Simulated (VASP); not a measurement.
**ThSb under changes of volume**

One of the cells (32.155 Å³/atom); the others are scaled copies at fixed shape and fractional positions:

```
CELL_PARAMETERS angstrom
0.00000 3.17992 3.17992
3.17992 0.00000 3.17992
3.17992 3.17992 0.00000
ATOMIC_POSITIONS crystal
Th 0.00000 0.00000 0.00000
Sb 0.50000 0.50000 0.50000
```

* Program: VASP 6.6.1
* Functional: PBE
* Potentials or basis: VASP PAW PBE potentials, release 64 (Th, Sb)
* Cutoff: 520 eV
* k mesh: 7 × 7 × 7
* Occupations: fermi-dirac, width 0.05 eV
* Spin: no spin polarisation

| volume (Å³/atom) | energy over the lowest point (meV/atom) | pressure (GPa) |
| --- | --- | --- |
| 30.264 | 36.48 | 6.1 |
| 30.894 | 16.80 | 4.0 |
| 32.155 | 0.00 | 0.4 |
| 32.786 | ? | ? |
| 33.416 | 8.46 | -2.4 |

**Question.** What does the run at 32.786 Å³/atom give?

**Answer.** Energy over the lowest point 1.40 meV/atom; pressure -1.1 GPa.

Worked out: A Birch-Murnaghan fit of order 2 (a polynomial in V^(-2/3)) to the other rows has its minimum at 32.33 Å³/atom with B0 = V·E''(V) = 80 GPa. It gives 1.35 meV/atom at 32.786 Å³/atom, against the run's 1.40, and -dE/dV = -1.1 GPa, against -1.1.

Energies are extrapolated to zero smearing.

Timing: 5 timed runs behind this (PBE equation of state; inputs of 2 atoms) took 28 to 32 s of wall time each (median 29 s), on one MPI rank of Intel Xeon Platinum 8488C (Sapphire Rapids). Launch command: `mpirun -np 1 vasp_std > vasp.out`. The hosts were shared, so the times are rough.
